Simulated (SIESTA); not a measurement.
## LiPt: single point with PBE

LiPt:

```
Pt Li
1.0
     2.72800    0.00000    0.00000
    -1.36400    2.36252    0.00000
     0.00000    0.00000    4.22600
Pt Li
1 1
Direct
  0.66667 0.33333 0.00000
  0.00000 0.00000 0.50000
```

```json
{
  "Program": "SIESTA 5.4.2",
  "Task": "single point",
  "Functional": "PBE",
  "Potentials or basis": "PseudoDojo 0.4 standard (PBE files)",
  "Basis": "DZP (energy shift 0.003 Ry; two zetas on semicore shells)",
  "Grid cutoff": "800 Ry",
  "Energy shift": "0.003 Ry",
  "k mesh": "11 × 11 × 6",
  "Occupations": "fermi-dirac, width 0.05 eV",
  "Spin": "no spin polarisation"
}
```

| Item | Value |
| --- | --- |
| Pressure | 5.9 GPa |
| Band gap on the k mesh | none (metal or under the smearing width) |

Stress tensor (GPa, compression positive):
```
8.47 0.00 0.00
0.00 8.47 0.00
0.00 0.00 0.64
```

Levels at points of the mesh, in eV from the Fermi level:
```csv
k point,band 7,band 8,band 9,band 10,band 11,band 12,band 13,band 14,band 15,band 16
"(0.00, 0.00, 0.00)",-4.63,-3.18,-3.18,-0.78,-0.78,0.40,7.40,18.05,18.05,28.58
"(0.00, 0.00, 0.50)",-3.38,-3.17,-3.17,-2.56,-0.83,-0.83,16.90,17.50,17.61,17.61
```

Wall time 100 s on 1 thread of AMD EPYC 7R43 64-Core Processor (Zen 3) (shared host), peak memory 0.35 GiB.

Caveat: short orbitals over semicore shells can move pressures by several GPa; the basis of atomic orbitals isn't converged, which shifts pressures, moduli and gaps. The run has no spin-orbit coupling, so splittings on Pt are missing.
